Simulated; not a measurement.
The calculation used DFT PBE, scalar-relativistic, plane waves, PAW.

Settings: cutoff 420 eV, Γ-centred mesh 8×8×8 on the computed 8-atom cell, Gaussian smearing of 0.02 eV; no spin polarisation.

```
Zn Si P
1.0
    -2.68670    2.68670    5.23003
     2.68670   -2.68670    5.23003
     2.68670    2.68670   -5.23003
Zn Si P
2 2 4
Direct
  0.00000 0.00000 0.00000
  0.75000 0.25000 0.50000
  0.50000 0.50000 0.00000
  0.25000 0.75000 0.50000
  0.37500 0.39230 0.51730
  0.87500 0.85770 0.48270
  0.67749 0.12500 0.05249
  0.14230 0.62500 0.01730
```

(1) Is this geometry at equilibrium? Which atom feels the largest force?

(2) Give all forces and the stress.

Results:

(1) It isn't. Atom 7 (P) feels (0.00, -4.44, 0.00) eV/Å, 4.437 eV/Å in size.

(2)
| atom | Fx | Fy | Fz |
| --- | --- | --- | --- |
| Zn1 | -1.031 | 0.788 | 0.995 |
| Zn2 | 1.031 | 0.788 | -0.995 |
| Si3 | -0.593 | 1.108 | -0.491 |
| Si4 | 0.593 | 1.108 | 0.491 |
| P5 | -0.293 | 0.136 | -0.026 |
| P6 | 0.293 | 0.136 | 0.026 |
| P7 | 0.000 | -4.437 | 0.000 |
| P8 | 0.000 | 0.373 | 0.000 |
Stress (GPa, compression positive):
```
 4.14  0.00 -3.09
 0.00  0.57  0.00
-3.09  0.00  4.26
```

Cost: 1 run of about 0.46 core-minutes, on AMD EPYC 9R45 (Zen 5) (shared hosts).